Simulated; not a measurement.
A sound run on TiNb (Cmmm), total moment held at 2.4 μB (DFT, LDA, PAW with the program's default frozen-core files, scalar-relativistic):

```yaml
crystal:
  lattice:
    - [1.64100443, -2.31804545, 0.0]
    - [1.64100443, 2.31804545, 0.0]
    - [0.0, 0.0, 4.64594597]
  atoms:
    - { symbol: Ti, position: [0.5, 0.5, 0.5], spin: 1.2 }
    - { symbol: Nb, position: [0.0, 0.0, 0.0], spin: 1.2 }
magnetization:
  spin_polarized: true
  initial_magnetization: 2.4
  spin_locking: { lock_magnetization: hard }
kpoints:
  mp_grid: { grid: [11, 11, 6] }
scf:
  occupations: { method: fermi_dirac, width: 0.05 }
  lower_state_search: "off"
hamiltonian:
  xc: lda
  pseudopotentials: { kind: paw }
output:
  forces: true
  stress: true
  eigenvalues: true
```

It converged in 11 iterations. Site moments (μB): Ti1 1.15, Nb2 0.54. Cell moment 2.40 μB. Pressure -5.38 GPa.

A copy of this input with one fault was run (output keys and an iteration cap apart), and the program printed:

```
Error: YAML parse error: error: line 20 column 7: hamiltonian.xc: unknown variant `PBE-sol`, expected one of `lda`, `lda-pw`, `pw92`, `pbe`, `pbesol`, `rpbe`, `revpbe`, `blyp`, `pbe0`, `revpbe0`, `b3lyp`, `b3lyp5`, `hse06`, `wpbeh`, `hiss`, `lc_wpbe`, `cam_b3lyp`, `hf`, `r2scan`, `r2scanh`, `r2scan0`, `r2scan50`
  --> <input>:20:7
   |
18 |   max_iter: 100
19 | hamiltonian:
20 |   xc: PBE-sol
   |       ^ hamiltonian.xc: unknown variant `PBE-sol`, expected one of `lda`, `lda-pw`, `pw92`, `pbe`, `pbesol`, `rpbe`, `revpbe`, `blyp`, `pbe0`, `revpbe0`, `b3lyp`, `b3lyp5`, `hse06`, `wpbeh`, `hiss`, `lc_wpbe`, `cam_b3lyp`, `hf`, `r2scan`, `r2scanh`, `r2scan0`, `r2scan50`
21 |   pseudopotentials: { kind: paw }
22 | output:
   |
```

**Question.** What kind of fault is it?

**Answer.** It is an unknown functional:
```diff
+  max_iter: 100
-  xc: lda
+  xc: PBE-sol
```
